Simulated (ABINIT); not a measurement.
TlBr:

```
Tl Br
1.0
     3.98000    0.00000    0.00000
     0.00000    3.98000    0.00000
     0.00000    0.00000    3.98000
Tl Br
1 1
Direct
  0.00000 0.00000 0.00000
  0.50000 0.50000 0.50000
```

Program: ABINIT 10.8.3 (patched build). Alike in all runs: task band structure; cell as given; k mesh 7 × 7 × 7; smearing fermi-dirac 0.05 eV.

Question: Order these runs on this cell by their pressure, lowest first.
A. level LDA; potentials or basis PseudoDojo NC SR LDA v0.4.1 standard; spin off; cutoff (eV) 844
B. level PBEsol; potentials or basis PseudoDojo NC SR PBEsol v0.4.1 standard; spin off; cutoff (eV) 844
C. level revPBE; potentials or basis JTH PAW PBE v2.0; spin SOC, no magnetisation; cutoff (eV) 599; fine-grid cutoff 1197.3 eV

Answer: A (-2.8 GPa), B (-1.2 GPa), C (2.5 GPa).

Caveats: the PAW data sets were made with another functional, which shifts forces and pressure a little (some runs).

Runs at the PBE level aren't shown here.

Wall time of the runs with 2 atoms in the input: PBEsol band structure, 67 s; LDA band structure, 96 s; revPBE band structure with spin-orbit coupling, 3.9 min. They ran on one thread of Intel Xeon at 2.7 GHz. This isn't a like-for-like benchmark. The hosts were shared, so the times are rough.
